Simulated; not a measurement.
**MgAu: further runs on the relaxed cell**

One table from this session's results is given with a row withheld; the runs are named, their logs left out.

Program: an electronic-structure code. Level of theory: DFT PBEsol, scalar-relativistic, plane waves, PAW. These are calculated values, not measurements.

1 further run of the same task is left out (set aside as unsound or not needed).

### The starting structure

Symmetry: Pm-3m, No. 221, cubic system. The conventional cell has a = 3.258 Å, b = 3.258 Å, c = 3.258 Å, α = 90.00°, β = 90.00°, γ = 90.00°. Around Mg (site symmetry m-3m) lie 8 Au at 2.82 Å. Au (site symmetry m-3m) has 8 Mg at 2.82 Å as nearest neighbours.

As a file:

```cif
data_structure
_symmetry_space_group_name_H-M 'P 1'
_symmetry_Int_Tables_number 1
_cell_length_a 3.2580
_cell_length_b 3.2580
_cell_length_c 3.2580
_cell_angle_alpha 90.000
_cell_angle_beta 90.000
_cell_angle_gamma 90.000
_cell_volume 34.58
loop_
_atom_site_label
_atom_site_type_symbol
_atom_site_fract_x
_atom_site_fract_y
_atom_site_fract_z
_atom_site_occupancy
Mg1 Mg 0.50000 0.50000 0.50000 1
Au1 Au 0.00000 0.00000 0.00000 1
```

It is the result of an earlier relaxation at this level (volume 17.29 Å³/atom; gap on the mesh: none (metal)).

Set-up of the first run:

input.yaml reads:

```yaml
crystal:
  lattice:
    - [3.2579860845, 0.0, 0.0]
    - [0.0, 3.2579860845, 0.0]
    - [0.0, 0.0, 3.2579860845]
  atoms:
    - { symbol: Mg, position: [0.5, 0.5, 0.5] }
    - { symbol: Au, position: [0.0, 0.0, 0.0] }
basis:
  ecutwfc: 420
kpoints:
  mp_grid: { grid: [14, 14, 14] }
  band_path:
    path:
      - [[0.0, 0.0, 0.0], [0.0, 0.5, 0.0], [0.5, 0.5, 0.0], [0.0, 0.0, 0.0], [0.5, 0.5, 0.5], [0.0, 0.5, 0.0]]
      - [[0.5, 0.5, 0.5], [0.5, 0.5, 0.0]]
    npoints: 14
hamiltonian:
  xc: pbesol
scf:
  occupations: { method: gaussian, width: 0.1 }
  n_extra_bands: 6
output:
  forces: true
  stress: true
  eigenvalues: true
  populations: true
  dos: { projected: true, de: 0.02, nscf_kmesh: { grid: [21, 21, 21] } }
  bader: true
  write_density: true
  write_potential: true
  elf: true
  volumetric_format: npy
```

On the command line:

```sh
$ dft run input.yaml --threads 1 --pin off --max-ram 2560MiB --backend cpu --events-out ev --progress --plain --runs-dir out
```

Steps of the session up to this table: Static run: bands, density of states and charges; The cell as listed, for comparison; Point at V/V0 = 0.97; Volume × 1.03; The cell scaled to 0.94 of its volume; The cell scaled to 1.06 of its volume; Point at V/V0 = 0.91; Volume × 1.10; Point at V/V0 = 0.88.

One of the session's tables, all rows but one given; the rest of the session is left out.

It belongs to the step «Fit of the equation of state». 

| volume (Å³/atom) | energy above the lowest point (meV/atom) | pressure (GPa) |
| --- | --- | --- |
| 15.216 | 93.0 | 16.22 |
| 15.735 | 49.1 | 11.05 |
| 16.253 | 20.6 | 6.72 |
| 16.772 | 4.9 | 3.09 |
| 17.291 | 0.0 | 0.04 |
| 17.810 | ? | ? |
| 18.328 | 15.9 | -4.67 |
| 19.020 | 41.3 | -7.01 |

Q: Estimate the row for volume (Å³/atom) = 17.810 from the others.

Worked estimate for «energy above the lowest point (meV/atom)». A straight line through the neighbours (17.291, 0.0) and (18.328, 15.9) gives 0.0 + (15.9 − 0.0) × (17.810 − 17.291) / (18.328 − 17.291) = 8.0; a parabola fitted to 4 rows on both sides gives 4.3.

**Answer.** energy above the lowest point (meV/atom): 4.1; pressure (GPa): -2.53. In «energy above the lowest point (meV/atom)» the line misses by +3.9 and the parabola by +0.2.

Wall time of the runs with 2 atoms in the input, where recorded: PBEsol single point (9 runs), 4.3 to 22 s each; PBEsol cell relaxation, 14 s. They ran on one thread of Arm Neoverse V1. This isn't a like-for-like benchmark. The hosts were shared, so the times are rough. The program was a development build.
